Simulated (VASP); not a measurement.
Crystal: InCo3N.

```xyz
5
Lattice="3.8271 0.0000 0.0000 0.0000 3.8271 0.0000 0.0000 0.0000 3.8271" Properties=species:S:1:pos:R:3 pbc="T T T"
In    0.0000    0.0000    0.0000
Co    0.0000    1.9136    1.9136
Co    1.9136    0.0000    1.9136
Co    1.9136    1.9136    0.0000
N     1.9136    1.9136    1.9136
```

The cell comes from a database or a generator and needn't be the stable form of this composition.

Base run:

* Program: VASP 6.6.1
* Functional: PBE
* Potentials or basis: VASP PAW PBE potentials, release 64 (In_d, Co, N)
* Cutoff: 520 eV
* k mesh: 5 × 5 × 5
* Occupations: fermi-dirac, width 0.05 eV
* Spin: collinear spin, ferromagnetic start
* Starting moments: [0.0, 2.0, 2.0, 2.0, 0.0] μB

Its results: pressure 3.2 GPa; net moment 2.74 μB per cell; site moments In -0.04; Co +0.91; N +0.10 μB.

Task: The run is repeated on the same cell with these changes: functional from PBE to SCAN. What comes out?

Result: Pressure -1.7 GPa; net moment 3.48 μB per cell; site moments In -0.06; Co +1.18; N +0.17 μB.

Caveats: the PAW data sets were made with another functional, which shifts forces and pressure a little (some runs).

Wall-clock times with 5 atoms in the input: PBE band structure, 1.9 min; SCAN band structure, 6.5 min. They ran on one MPI rank of Intel Xeon Platinum 8259CL (Skylake/Cascade Lake). Launch command: `mpirun -np 1 vasp_std > vasp.out`. This isn't a like-for-like benchmark. The hosts were shared with other jobs.
